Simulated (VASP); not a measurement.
Something may be wrong with this VASP 6.6.1 calculation of K2S.

The input INCAR:

```
SYSTEM = K2S
PREC = Accurate
ENCUT = 520
EDIFF = 1E-7
ISMEAR = -1
SIGMA = 0.05
LREAL = .False.
LASPH = .True.
NELM = 73
ALGO = Normal
ISIF = 2
LWAVE = .False.
LCHARG = .False.
GGA = PE
LHFCALC = .True.
HFSCREEN = 0.1
AEXX = 0.25
PRECFOCK = Fast
IVDW = 5
```

Contents of KPOINTS:

```
regular mesh
0
Gamma
  3 3 3
  0 0 0
```

Contents of POSCAR:

```
K2S
1.0
    0.0000000000      3.7069394613      3.7069394613
    3.7069394613      0.0000000000      3.7069394613
    3.7069394613      3.7069394613      0.0000000000
K S
2 1
Direct
    0.2500000000      0.2500000000      0.2500000000
    0.7500000000      0.7500000000      0.7500000000
    0.0000000000      0.0000000000      0.0000000000
```

Potentials or basis: VASP PAW PBE potentials, release 64 (K_sv, S).

Command:

```bash
$ cat potpaw_PBE.64/K_sv/POTCAR potpaw_PBE.64/S/POTCAR > POTCAR
$ mpirun -np 1 vasp_std > vasp.out
```

OUTCAR:

```text
SYSTEM = K2S
   PREC = Accurate
   ENCUT = 520
   EDIFF = 1E-7
   ISMEAR = -1
   LREAL = .False.
   LASPH = .True.
   NELM = 73
   ISIF = 2
   GGA = PE
   LHFCALC = .True.
   HFSCREEN = 0.1
   AEXX = 0.25
   PRECFOCK = Fast
   IVDW = 5

 ion  position               nearest neighbor table
   1  0.250  0.250  0.250-   3 3.21   3 3.21   3 3.21   3 3.21   2 3.71   2 3.71   2 3.71   2 3.71
                             2 3.71   2 3.71
[... 189 lines left out ...]
  --------------------------------------------------------------------------------------
  -------------------------------------------------------------------------------------
  Total        0.0110528      0.0110528      0.0110528      0.0000000     -0.0000000     -0.0000000
  in kB        0.1738233      0.1738233      0.1738233      0.0000000     -0.0000000     -0.0000000
  external PRESSURE =       0.1738233 kB  Pullay stress =       0.0000000 kB

 VOLUME and BASIS-vectors are now :
 -----------------------------------------------------------------------------
  energy-cutoff  :      520.00
  volume of cell :      101.88
      direct lattice vectors                 reciprocal lattice vectors
     0.000000000  3.706939461  3.706939461    -0.134882160  0.134882160  0.134882160
     3.706939461  0.000000000  3.706939461     0.134882160 -0.134882160  0.134882160
     3.706939461  3.706939461  0.000000000     0.134882160  0.134882160 -0.134882160

 POSITION                                       TOTAL-FORCE (eV/Angst)
 -----------------------------------------------------------------------------------
      1.85347      1.85347      1.85347         0.000000      0.000000      0.000000
      5.56041      5.56041      5.56041        -0.000000     -0.000000     -0.000000
      0.00000      0.00000      0.00000         0.000000      0.000000      0.000000
 -----------------------------------------------------------------------------------
    total drift:                               -0.000001     -0.000000      0.000000

  FREE ENERGIE OF THE ION-ELECTRON SYSTEM (eV)
  ---------------------------------------------------
  free  energy   TOTEN  =       -11.2827497609 eV

  energy  without entropy=      -11.2827497607  energy(sigma->0) =      -11.28274976
```

On the terminal:

```text
POSCAR found type information on POSCAR K S
 POSCAR found :  2 types and       3 ions
 scaLAPACK will be used
 LDA part: xc-table for (Slater+PW92), standard interpolation
 POSCAR, INCAR and KPOINTS ok, starting setup
 FFT: planning ... GRIDC
 FFT: planning ... GRID_SOFT
 FFT: planning ... GRID
 WAVECAR not read
 entering main loop
```

How did it end, and where is the flaw?

The run converged. The input holds a flaw that was put in on purpose: unknown dispersion method (IVDW = 5). The program doesn't stop on it, so the numbers can't be trusted though the run ends normally.

Time and hardware: the HSE(alpha single point behind this (3 atoms in its input) took 3.9 min (wall time) on one MPI rank of Intel Xeon Platinum 8488C (Sapphire Rapids). The host was shared with other jobs, which can slow a run.
